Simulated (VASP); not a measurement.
# GaSb, charges projected on sites: which settings are enough?

GaSb, F-43m (no. 216), 2 atoms in the cell. R2SCAN, site projections; PAW potentials Sb, Ga_d (PBE set). VASP 6.6.1.

Wanted: projected electrons within 0.01 e.

Projected electrons: the deviation is the largest of any single atom's charge.

POSCAR:
```
GaSb
1.0
    0.0000000000      3.0590000000      3.0590000000
    3.0590000000      0.0000000000      3.0590000000
    3.0590000000      3.0590000000      0.0000000000
Sb Ga
1 1
Direct
    0.7500000000      0.7500000000      0.7500000000
    0.0000000000      0.0000000000      0.0000000000
```

The series start from Cutoff ENCUT (eV): 500; k mesh: 6 × 6 × 6; PREC: Accurate. Each series keeps the choices made before it, and each single choice may use up half of a tolerance. Times cover all steps of a run.

## Cutoff ENCUT (eV)

| Cutoff ENCUT (eV) | Projected electrons, largest deviation (e) | Time (s) |
|---|---|---|
| 300 | 0.002 | 20 |
| 400 | 0.001 | 33 |
| 500 | 0.000 | 40 |
| 700 (reference) | 0.000 | 68 |

Chosen: 300, the loosest value from which every tighter one stays within half of the tolerance.

## k mesh

| k mesh | Projected electrons, largest deviation (e) | Time (s) |
|---|---|---|
| 3 × 3 × 3 | 0.036 | 15 |
| 4 × 4 × 4 | 0.015 | 17 |
| 6 × 6 × 6 | 0.005 | 20 |
| 8 × 8 × 8 | 0.003 | 26 |
| 11 × 11 × 11 (reference) | 0.000 | 37 |

Chosen: 6 × 6 × 6.

## PREC

| PREC | Projected electrons, largest deviation (e) | Time (s) |
|---|---|---|
| Accurate | 0.000 | 20 |
| Normal | 0.001 | 20 |
| Single | 0.003 | 18 |

Chosen: Accurate; no other choice that stays within half of the tolerance saves 30 % of the time.

## All choices together

| Input | Projected electrons, largest deviation (e) | Time (s) |
|---|---|---|
| program defaults, k points 0.5 per Å apart (naive) | 0.015 | 6.6 |
| chosen settings | 0.004 | 20 |
| reference settings throughout | 0.000 | 160 |

The tolerance is met.

The naive input against the chosen one: 4 × 4 × 4 k points instead of 6 × 6 × 6; PREC left to the program instead of Accurate; ENCUT left to the program instead of 300; EDIFF left to the program instead of 1e-6; ISMEAR left to the program instead of 0; SIGMA left to the program instead of 0.02; LASPH left to the program instead of yes.

## The input

INCAR.step1:
```
SYSTEM = GaSb
PREC = Accurate
ENCUT = 300
EDIFF = 1E-6
ISMEAR = 0
SIGMA = 0.02
LASPH = .True.
LREAL = .False.
ALGO = Normal
NELM = 120
LWAVE = .True.
LCHARG = .False.
NBANDS = 16
KPAR = 2
METAGGA = R2SCAN
LMIXTAU = .True.
```

INCAR.step2, as INCAR.step1 but for:
```
- ALGO = Normal
- NELM = 120
- LWAVE = .True.
+ ALGO = None
+ NELM = 1
+ ISTART = 1
+ LWAVE = .False.
+ LORBIT = 11
```

INCAR.step3, as INCAR.step2 but for:
```
- LORBIT = 11
+ LORBIT = 1
+ RWIGS = 1.390 1.220
```

KPOINTS:
```
Automatic mesh
0
Gamma
  6 6 6
  0 0 0
```

Commands (each step's output is kept before the next begins):
```
cat potpaw_PBE.64/Sb/POTCAR potpaw_PBE.64/Ga_d/POTCAR > POTCAR
cp INCAR.step1 INCAR
mpirun -np 2 vasp_std > vasp.out
cp INCAR.step2 INCAR
mpirun -np 2 vasp_std > vasp.out
cp INCAR.step3 INCAR
mpirun -np 2 vasp_std > vasp.out
```

Limits: no moments are computed without spin; projected charges hang on the spheres or projectors and don't add up to the electrons in the cell.

The chosen input took VASP 6.6.1 20 s on 2 cores (Intel Xeon Platinum 8488C (Sapphire Rapids)), a shared host.
